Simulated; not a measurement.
**Calculated coordination and ⁴⁷Ti quadrupole coupling for LaTiNO2**

Cell: a computed structure from the Materials Project (it need not be an observed phase), atoms as given.

```cif
data_LaTiNO2
_symmetry_space_group_name_H-M 'P2_1'
_symmetry_Int_Tables_number 4
_cell_length_a 5.5752
_cell_length_b 5.5638
_cell_length_c 8.0691
_cell_angle_alpha 90.000
_cell_angle_beta 90.089
_cell_angle_gamma 90.000
loop_
_atom_site_label
_atom_site_type_symbol
_atom_site_symmetry_multiplicity
_atom_site_Wyckoff_symbol
_atom_site_fract_x
_atom_site_fract_y
_atom_site_fract_z
La1 La 2 a 0.2515 0.5065 0.2420
La2 La 2 a 0.2446 0.5044 0.7577
Ti5 Ti 2 a 0.7354 0.5073 0.0025
Ti6 Ti 2 a 0.7526 0.5037 0.4850
N9 N 2 a 0.4489 0.2963 0.0000
N10 N 2 a 0.7584 0.5007 0.2533
O13 O 2 a 0.5547 0.1965 0.4990
O14 O 2 a 0.9399 0.1794 0.9998
O15 O 2 a 0.0587 0.3092 0.4985
O16 O 2 a 0.7690 0.4959 0.7492
```

One atom of each set is listed.

Computed with an electronic-structure code: DFT, PBE, plane waves and PAW, scalar-relativistic, 420 eV cutoff, Γ-centred 4×4×3 k-points, Fermi–Dirac smearing 0.02 eV.

Q(⁴⁷Ti) = 302.0 mb.

(1) Rank these Ti sites by |C_Q|, smallest first.
A. Ti5: 3 N at 1.91–2.03 Å, 3 O at 2.05–2.15 Å
B. Ti6: 1 N at 1.87 Å, 5 O at 2.00–2.13 Å

Results:

(1) A (9.83 MHz, η = 0.39), B (36.2 MHz, η = 0.05).

At Ti6 V_zz points along its shortest bond, to N (within 2°). Like point charges on the first shell alone (each adding as 1/d³) would give the same order.

Cost: the run behind this (20 atoms in its input) needed 57 s of wall time on one thread of Intel Xeon Platinum 8488C (Sapphire Rapids). The command was `dft run input.yaml --threads 1 --pin off --max-ram 2560MiB --backend cpu --events-out ev --progress --plain --runs-dir out`. The host was shared, so the time is rough. The program was a development build.
